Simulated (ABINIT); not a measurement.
Here is an ABINIT 10.8.3 (patched build) calculation.

run.abi

```
# Pseudopotentials
pp_dirpath "./"
pseudos "Cu.GGA_PBE-JTH.xml, O.GGA_PBE-JTH.xml"

# Structure
acell 3*1.0 Angstrom
rprim
     2.3446500000    -1.7134000000     0.0000000000
     2.3446500000     1.7134000000     0.0000000000
    -0.8605543552     0.0000000000     5.0594363927
ntypat 2
znucl 29 8
natom 4
typat 1 1 2 2
xred
     0.5057020000    -0.0099960000     0.4952360000
     0.0115430000     0.5010150000    -0.0027230000
     0.4001180000     0.5775250000     0.7609880000
     0.5763470000     0.4140770000     0.2581400000
chkprim 0
chksymtnons 0
tolsym 1.0e-6

# Plane-wave basis
ecut 26.0
pawecutdg 48.0
pawxcdev 0

# k points
kptopt 1
ngkpt 10 10 5
nshiftk 1
shiftk 0.0 0.0 0.0

# Exchange and correlation
ixc 11

# Bands and occupations
nband 30
occopt 3
tsmear 0.05 eV

# SCF cycle
nstep 100
tolvrs 1.0e-9

# Output
iomode 3
prtwf 0
prtden 0
prteig 0
prtebands 0
enunit 1
```

Potentials or basis: JTH PAW PBE v2.0.

Launch:

```sh
$ mpirun --bind-to none -np 4 abinit run.abi > log 2>&1
```

Problem. Predict the band gap on the k mesh.

Solution. None (metal or under the smearing width).

Problem. What does it give for the pressure?

Solution. 6.4 GPa.

Stress tensor (GPa, compression positive):
```
 6.86 -0.02 -2.84
-0.02  6.56  0.77
-2.84  0.77  5.67
```

Caveat: the run has no spin polarisation; semilocal functionals often make such compounds metallic where correlation or magnetic order opens a gap, which also shifts bond lengths.

Cost: a run of the PBE single point behind this (4 atoms in its input) took 3 min of wall time on 4 MPI ranks of Arm Neoverse V1. The host was shared with other jobs.
